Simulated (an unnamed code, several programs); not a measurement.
A 12-atom cell of SrWO4 (I4_1/a) from a materials database, relaxed with PBE in the unnamed code (plane waves, PAW): space group I4_1/a (No. 88), tetragonal; conventional cell a = 5.488 Å, c = 12.126 Å, 15.21 Å³ an atom. Around Sr lie 8 O at 2.61–2.65 Å; around W lie 4 O at 1.80 Å; around O lie 1 W at 1.80 Å and 2 Sr at 2.61–2.65 Å. The cell was then scaled with its shape and fractional coordinates held, which makes it stiffer than a relaxed compression. No spin polarisation and no zero-point or thermal motion.

```csv
V (Å³/atom),E (meV/atom)
14.302,29.60
14.758,7.03
15.215,0.00
16.128,23.67
```

(1) Pass a cubic E = c₀ + c₁u + c₂u² + c₃u³, with u = V − 15.101 Å³, through these points.

(2) Where is the minimum, and what bulk modulus follows?

(3) Predict the energy and the pressure at the withheld volume, 15.671 Å³.

## Answers

(1) c₀ = 0.42, c₁ = -7.395, c₂ = 33.304, c₃ = -3.9491 (meV and Å³).

(2) dE/du = 0 at u = +0.113, so V₀ = 15.21 Å³. B = V₀ d²E/dV² = 15.21 × (2c₂ + 6c₃u) = 15.21 × 63.922 = 973 meV/Å³, and 1 meV/Å³ is 0.16022 GPa: 156 GPa. A third-order Birch-Murnaghan fit to all five points gives 15.22 Å³ and 154 GPa.

(3) With u = +0.570: E ≈ 6.29 meV and P = −dE/dV ≈ -4.28 GPa. The run gives 6.18 meV and, from its stress, -4.26 GPa.

Timing: 5 of the runs behind this (PBE single point; inputs of 12 atoms) needed 20 to 27 s of wall time each (median 24 s), on 2 threads of Arm Neoverse N1. Launch command: `dft run input.yaml --threads 2 --pin off --max-ram 3686MiB --backend cpu --events-out ev --progress --plain --runs-dir out`. The hosts were shared, and the unnamed code was a development build.
